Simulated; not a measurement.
Relaxed (100) slab cut from HfS (space group P-6m2 (No. 187)); the slab's formula is HfS, its outer planes S (top) and Hf (bottom):

```yaml
crystal:
  lattice:
    - [3.35843, 0.00000, 0.00000]
    - [0.00000, 3.40749, 0.00000]
    - [0.00000, 0.00000, 25.66444]
  atoms:
    - { symbol: Hf, position: [0.50000, 0.00000, 0.29360] }
    - { symbol: S, position: [0.50000, 0.50000, 0.36619] }
    - { symbol: Hf, position: [0.00000, 0.00000, 0.40505] }
    - { symbol: S, position: [0.00000, 0.50000, 0.48089] }
    - { symbol: Hf, position: [0.50000, 0.00000, 0.51793] }
    - { symbol: S, position: [0.50000, 0.50000, 0.59340] }
    - { symbol: Hf, position: [0.00000, 0.00000, 0.63780] }
    - { symbol: S, position: [0.00000, 0.50000, 0.70514] }
```

All numbers below come from DFT PBEsol, scalar-relativistic, plane waves, PAW. Settings: cutoff 420 eV, Γ-centred mesh 10×10×1 on the computed 8-atom cell, Gaussian smearing of 0.10 eV; no spin polarisation. The cell repeats along c with a dipole correction in the vacuum.

The potential is the smooth part; its values at the atoms depend on the PAW datasets.

(1) How does the plane-averaged electrostatic potential energy of an electron run along c, counted from the Fermi level?

Spin-orbit coupling is left out, which matters for the bands of heavy elements.

Answers

(1)
| z (Å) | V (eV) |
| --- | --- |
| 2.57 | 3.78 |
| 2.85 | 3.77 |
| 3.14 | 3.77 |
| 3.42 | 3.77 |
| 3.71 | 3.77 |
| 3.99 | 3.76 |
| 4.28 | 3.75 |
| 4.56 | 3.72 |
| 4.85 | 3.66 |
| 5.13 | 3.55 |
| 5.42 | 3.35 |
| 5.70 | 2.97 |
| 5.99 | 2.29 |
| 6.27 | 1.10 |
| 6.56 | -1.02 |
| 6.84 | -4.66 |
| 7.13 | -8.26 |
| 7.41 | -9.91 |
| 7.70 | -9.80 |
| 7.98 | -7.87 |
| 8.27 | -4.35 |
| 8.55 | -2.36 |
| 8.84 | -4.41 |
| 9.13 | -7.44 |
| 9.41 | -9.94 |
| 9.70 | -12.84 |
| 9.98 | -13.71 |
| 10.27 | -12.18 |
| 10.55 | -10.75 |
| 10.84 | -8.32 |
| 11.12 | -4.44 |
| 11.41 | -1.84 |
| 11.69 | -3.14 |
| 11.98 | -6.62 |
| 12.26 | -9.43 |
| 12.55 | -12.52 |
| 12.83 | -14.28 |
| 13.12 | -12.76 |
| 13.40 | -11.06 |
| 13.69 | -8.76 |
| 13.97 | -4.93 |
| 14.26 | -1.79 |
| 14.54 | -2.30 |
| 14.83 | -5.34 |
| 15.11 | -7.56 |
| 15.40 | -9.49 |
| 15.68 | -11.42 |
| 15.97 | -11.60 |
| 16.25 | -11.14 |
| 16.54 | -10.17 |
| 16.82 | -7.74 |
| 17.11 | -3.98 |
| 17.39 | -2.35 |
| 17.68 | -3.71 |
| 17.97 | -4.23 |
| 18.25 | -3.65 |
| 18.54 | -1.58 |
| 18.82 | 2.26 |
| 19.11 | 4.73 |
| 19.39 | 5.68 |
| 19.68 | 6.06 |
| 19.96 | 6.21 |
| 20.25 | 6.27 |
| 20.53 | 6.29 |
| 20.82 | 6.30 |
| 21.10 | 6.31 |
| 21.39 | 6.31 |
| 21.67 | 6.31 |
| 21.96 | 6.31 |
| 22.24 | 6.31 |
| 22.53 | 6.31 |
| 22.81 | 6.31 |

The vacuum level lies 6.31 eV (top face) and 3.78 eV (bottom face) above the Fermi level.

Cost: 1 run of about 9.5 core-minutes, on AMD EPYC 7R43 (Zen 3) (shared hosts).